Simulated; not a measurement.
## SiO2: Pb on a Si site

Method: DFT PBE, scalar-relativistic, plane waves, PAW. Run with 420 eV cutoff, 2×2×2 k-mesh, shifted by half a step, Gaussian smearing of 0.01 eV, collinear spin in charge +1, -1 alone.

Host crystal, relaxed:

```cif
data_structure
_symmetry_space_group_name_H-M 'P 1'
_symmetry_Int_Tables_number 1
_cell_length_a 5.0833
_cell_length_b 5.0833
_cell_length_c 7.0989
_cell_angle_alpha 90.000
_cell_angle_beta 90.000
_cell_angle_gamma 90.000
_cell_volume 183.43
loop_
_atom_site_label
_atom_site_type_symbol
_atom_site_fract_x
_atom_site_fract_y
_atom_site_fract_z
_atom_site_occupancy
Si1 Si 0.70606 0.70606 0.50000 1
Si2 Si 0.79394 0.20606 0.75000 1
Si3 Si 0.20606 0.79394 0.25000 1
Si4 Si 0.29394 0.29394 0.00000 1
O1 O 0.90639 0.75885 0.32570 1
O2 O 0.09361 0.24115 0.82570 1
O3 O 0.75885 0.90639 0.67430 1
O4 O 0.25885 0.59361 0.07570 1
O5 O 0.24115 0.09361 0.17430 1
O6 O 0.40639 0.74115 0.42430 1
O7 O 0.59361 0.25885 0.92430 1
O8 O 0.74115 0.40639 0.57570 1
```

Supercell of 48 atoms, rows in host cell vectors: 1 1 1; 1 -1 -1; -1 1 -1. Atoms relax at the host's cell, keeping the symmetry that the supercell leaves at the site. The cell is small, so energies carry finite-size errors of tenths of an eV. The host's Kohn–Sham gap is 5.51 eV. Atoms are taken from and returned to the elements' standard states. Charged cells are corrected for image charges with the computed static dielectric tensor (mean 4.0) and aligned with the host's potential at far atoms (alignment terms reach 0.35 eV; the program doubts the alignment in some charges, where it is up to 0.09 eV). No band-filling term is added, and the Fermi level counts from the host's valence band top.

Spin-orbit coupling is left out, which matters for the bands and energies of heavy elements.

Defect: Pb on a Si site at (0.706, 0.706, 0.500) of the host cell.

Task: What is the formation energy of the neutral defect?

Result: 7.24 eV.

Task: Does the neutral defect carry a moment, and how do its surroundings relax?

Result: The neutral run had no spin polarisation, so a moment wasn't tested. The nearest neighbours before are 4 O at 1.62 Å; after relaxation the atoms near the site are 4 O at 2.07 Å; the largest move is 0.97 Å.

Task: Charges +1, 0, -1 were computed. Which is stable where in the gap?

Result: Among the charges computed the stable one is 0 at the valence band top, changing to -1 at 3.01 eV. In charge +1 the extra carrier would gain by moving to a band edge of the host, so it isn't bound in the gap. Levels between neighbouring charges: (+1/0) -0.45 eV, (0/-1) 3.01 eV.

Cost: 4 runs of about 84 core-minutes in all, on Arm Neoverse V2 (shared hosts).